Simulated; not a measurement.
# LiNbF6: the band gap up the ladder of functionals

One table from this session's results is given with a row withheld; the runs are named, their logs left out.

The runs shown are made with an electronic-structure code. PAW datasets, plane waves. Calculated at 0 K for a non-magnetic cell.

### Starting point

The cell was relaxed beforehand with r2SCAN.

The symmetry is R-3 (No. 148, trigonal); a = 5.207 Å, c = 13.610 Å in the conventional setting, 13.32 Å³ an atom. Around Li lie 6 F at 2.01 Å; around Nb lie 6 F at 1.90 Å; around F lie 1 Nb at 1.90 Å and 1 Li at 2.01 Å.

Structure file:

```cif
data_structure
_symmetry_space_group_name_H-M 'R-3:H'
_symmetry_Int_Tables_number 148
_cell_length_a 5.2073
_cell_length_b 5.2073
_cell_length_c 13.6103
_cell_angle_alpha 90.000
_cell_angle_beta 90.000
_cell_angle_gamma 120.000
_cell_volume 319.62
loop_
_atom_site_label
_atom_site_type_symbol
_atom_site_symmetry_multiplicity
_atom_site_Wyckoff_symbol
_atom_site_fract_x
_atom_site_fract_y
_atom_site_fract_z
_atom_site_occupancy
Li1 Li 3 b 0.33333 0.66667 0.16667 1
Nb1 Nb 3 a 0.00000 0.00000 0.00000 1
F1 F 18 f 0.40327 0.39418 0.25249 1
```

The first run:

Contents of input.yaml:

```yaml
crystal:
  lattice:
    - [2.6036651804, 1.5032267928, 4.5367537685]
    - [-2.6036651804, 1.5032267928, 4.5367537685]
    - [0.0, -3.0064535856, 4.5367537685]
  atoms:
    - { symbol: Li, position: [0.5, 0.5, 0.5] }
    - { symbol: Nb, position: [0.0, 0.0, 0.0] }
    - { symbol: F, position: [0.1416910336, 0.7565905678, 0.3442421555] }
    - { symbol: F, position: [0.3442421555, 0.1416910336, 0.7565905678] }
    - { symbol: F, position: [0.7565905678, 0.3442421555, 0.1416910336] }
    - { symbol: F, position: [0.8583089664, 0.2434094322, 0.6557578445] }
    - { symbol: F, position: [0.6557578445, 0.8583089664, 0.2434094322] }
    - { symbol: F, position: [0.2434094322, 0.6557578445, 0.8583089664] }
kpoints:
  mp_grid: { grid: [6, 6, 6] }
  band_path:
    path:
      - [[0.0, 0.0, 0.0], [-0.5, -0.5, -0.5], [-0.5, -0.2398592943959, -0.7601407056041]]
      - [[-0.2398592943959, 0.2398592943959, -0.5], [-1.327322330877e-16, -1.680717295484e-16, -0.5], [0.0, 0.0, 0.0], [-2.13528147388e-16, 0.3699296471979, -0.3699296471979]]
      - [[-0.3699296471979, -9.513756278883e-17, -0.6300703528021], [-0.5, -1.290734756216e-16, -0.5], [0.0, 0.0, 0.0]]
    npoints: 10
hamiltonian:
  xc: pbe
scf:
  occupations: { method: fermi_dirac, width: 0.02 }
  n_extra_bands: 6
output:
  forces: true
  stress: true
  eigenvalues: true
  write_density: true
  write_potential: true
  elf: true
  volumetric_format: npy
```

Command:

```sh
$ dft run input.yaml --threads 4 --pin off --max-ram 5529MiB --backend cpu --events-out ev --progress --plain --runs-dir out
```

Steps of the session up to this table: PBE bands along the symmetry lines; r2SCAN; Single point with HSE06; Single point with PBE+SOC; PBE0 at the same geometry.

One of the session's tables, all rows but one given; the rest of the session is left out.

| level | gap (eV) |
| --- | --- |
| PBE | ? |
| r2SCAN | 6.13 |
| HSE06 | 7.61 |
| PBE+SOC | 5.58 |
| PBE0 | 8.41 |

Q: Estimate the row for PBE from the others.

As computed: gap (eV): 5.62. In the column «gap (eV)» it lies between PBE+SOC (5.58) and r2SCAN (6.13).

Meshes: PBE 6×6×6, r2SCAN 6×6×6, HSE06 4×4×4, PBE+SOC 6×6×6, PBE0 4×4×4

What this shows: PBE+SOC gives the least gap, 5.58 eV, and PBE0 the largest, 8.41 eV. Against HSE06, PBE is short by 1.99 eV, at 74 % of it, and r2SCAN 81 %. PBE0 lies 0.80 eV above HSE06, which differs from it by screening the long-range exchange.

To keep in mind: Warnings in the runs' records: stress scf threshold loose, stress exchange threshold loose.

Timing: 5 timed runs behind this (inputs of 8 atoms) needed 7 to 82 s of wall time each (median 24 s), on 4 threads of Arm Neoverse V1. Of these: PBE band structure, 7 s; r2SCAN single point, 7.6 s; PBE0 single point, 74 s; HSE06 single point, 82 s. This isn't a like-for-like benchmark. The hosts were shared with other jobs. The program was a development build.
